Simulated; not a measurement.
Al3Ru2 on a mismatched substrate

All numbers below come from DFT r2SCAN, scalar-relativistic, plane waves, PAW. (500 eV cutoff, 12×12×4 k-mesh, Gaussian smearing of 0.10 eV, no spin polarisation)

Reference structure (relaxed):

```
CELL_PARAMETERS angstrom
3.07731 0.00000 0.00000
0.00000 3.07731 0.00000
0.00000 0.00000 14.27432
ATOMIC_POSITIONS crystal
Al 0.00000 0.00000 0.00000
Al 0.50000 0.50000 0.30615
Al 0.00000 0.00000 0.19385
Al 0.50000 0.50000 0.50000
Al 0.00000 0.00000 0.80615
Al 0.50000 0.50000 0.69385
Ru 0.50000 0.50000 0.10592
Ru 0.00000 0.00000 0.39408
Ru 0.00000 0.00000 0.60592
Ru 0.50000 0.50000 0.89408
```

The a-b plane is strained alike in both directions, as on a substrate, while c and the atoms relax within the symmetry that the strain leaves. Stress is positive in compression; energies are free energies at the smearing used, per atom. In a metal the modulus and the response of c depend on the k mesh and the smearing, and in simple metals such as Al they can be off by tens of per cent.

```csv
strain (%),c (Å),σ in plane (GPa),ΔE (meV/atom)
-3.0,14.6811,11.90,28.94
-1.5,14.4665,5.71,6.71
+0.0,14.2743,-0.09,0.00
+1.5,14.1304,-5.75,7.65
```

Q: Get the biaxial modulus twice, from the stresses and from the energies of the innermost pair.

A: From stress: M = −Δσ/Δε = (5.71 − (-5.75)) / 0.030 = 382 GPa. Two in-plane directions each store σε/2, so the energy density is Mε²: M = (mean ΔE)/(V ε²) = 7.18 meV / (13.518 Å³ × 0.015²) × 0.16022 GPa Å³/meV = 378 GPa. The two agree.

Q: How does c respond, and up to what thickness can a film with 1 % or 2 % misfit stay coherent on a thick substrate?

A: c answers with ε_c = −0.78 ε. In an isotropic solid that ratio is 2ν/(1 − ν), so ν = r/(2 + r) = 0.28. A film of thickness h stores Mε²h per area, 38.2 mJ/m² per nm at 1 %. The Matthews–Blakeslee balance for pure edge misfit dislocations, h = b/(8πf(1 + ν)) × (ln(h/b) + 1), with b taken as the in-plane vector a = 3.08 Å, solved by iteration, gives 3.2 nm at f = 1 % and 1.1 nm at 2 %. This is an isotropic estimate in which the moduli cancel; the real Burgers vector, glide system, anisotropy and slow kinetics can shift it by a factor of a few, mostly upward.

Wall time of the runs with 10 atoms in the input, where recorded: r2SCAN single point, 59 s on one thread of Intel Xeon Platinum 8375C (Ice Lake); r2SCAN cell relaxation (3 runs), 3.7 to 5.2 min each on one thread of Arm Neoverse V2. Launch command: `dft run input.yaml --threads 1 --pin off --max-ram 2560MiB --backend cpu --events-out ev --progress --plain --runs-dir out`. The times give a sense of scale, and aren't a controlled comparison. The hosts were shared with other jobs. The program was a development build.
